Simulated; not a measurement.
A Al$_{3}$In$_{8}$N$_{12}$ cell: a crystal with Al atoms taken out, relaxed.

```yaml
crystal:
  lattice:
    - [-0.00012, 5.96373, 0.01349]
    - [5.15881, 2.96924, -5.57550]
    - [-5.15920, 2.96945, -5.57575]
  atoms:
    - { symbol: Al, position: [0.15248, 0.50742, 0.50725] }
    - { symbol: Al, position: [0.58144, 0.75143, 0.75113] }
    - { symbol: Al, position: [0.07884, 0.26155, 0.26130] }
    - { symbol: In, position: [0.66647, 0.66789, 0.34224] }
    - { symbol: In, position: [0.17813, 0.16389, 0.84424] }
    - { symbol: In, position: [0.66660, 0.34233, 0.66781] }
    - { symbol: In, position: [0.17818, 0.84443, 0.16370] }
    - { symbol: In, position: [0.07283, 0.59057, 0.92063] }
    - { symbol: In, position: [0.57081, 0.09602, 0.41720] }
    - { symbol: In, position: [0.07274, 0.92096, 0.59035] }
    - { symbol: In, position: [0.57093, 0.41731, 0.09570] }
    - { symbol: N, position: [0.37299, 0.95916, 0.65655] }
    - { symbol: N, position: [0.87068, 0.46211, 0.15946] }
    - { symbol: N, position: [0.37302, 0.65680, 0.95892] }
    - { symbol: N, position: [0.87066, 0.15975, 0.46182] }
    - { symbol: N, position: [0.26602, 0.40506, 0.70766] }
    - { symbol: N, position: [0.77614, 0.89581, 0.23594] }
    - { symbol: N, position: [0.26596, 0.70788, 0.40490] }
    - { symbol: N, position: [0.77605, 0.23575, 0.89578] }
    - { symbol: N, position: [0.83724, 0.79635, 0.79612] }
    - { symbol: N, position: [0.30041, 0.33376, 0.33348] }
    - { symbol: N, position: [0.78672, 0.57821, 0.57805] }
    - { symbol: N, position: [0.24282, 0.09258, 0.09235] }
```

Level of theory: DFT PBE, scalar-relativistic, plane waves, PAW.

Plane waves to 420 eV, a k mesh through Γ of 6×5×5 on the computed 23-atom cell and Gaussian smearing (0.10 eV); no spin polarisation.

Problem. Describe its local order.

Solution. Counting as bonded all pairs within 1.2 times the summed covalent radii, but none from a metal cation to another cation:

| atom → neighbour | mean count | mean length (Å) | spread (Å) |
| --- | --- | --- | --- |
| Al → N | 4.00 | 1.91 | 0.02 |
| In → N | 4.00 | 2.17 | 0.03 |
| N → Al | 1.00 | 1.91 | 0.02 |
| N → In | 2.67 | 2.17 | 0.03 |

Angles between all pairs of such bonds at an atom (mean ± spread): 110 ± 3° at Al, 109 ± 4° at In, 110 ± 6° at N.

Problem. Does it have a gap?

Solution. It has no gap on the mesh. Levels at Γ next to the Fermi level (eV from it): -0.95, -0.90, -0.83, -0.63, -0.51, -0.44, 0.10, 0.17, 0.17, 0.93, 3.60, 3.97. It lies 0.05 eV/atom above the elements' standard states (static lattices, no corrections for gases).

The cell has an odd number of electrons and was run without spin polarisation, which forces a half-filled band: energy, forces and stress belong to that artificial state.

Cost: 2 runs of about 15 core-minutes in all (earlier runs that led there not counted), on Arm Neoverse V1 (shared hosts).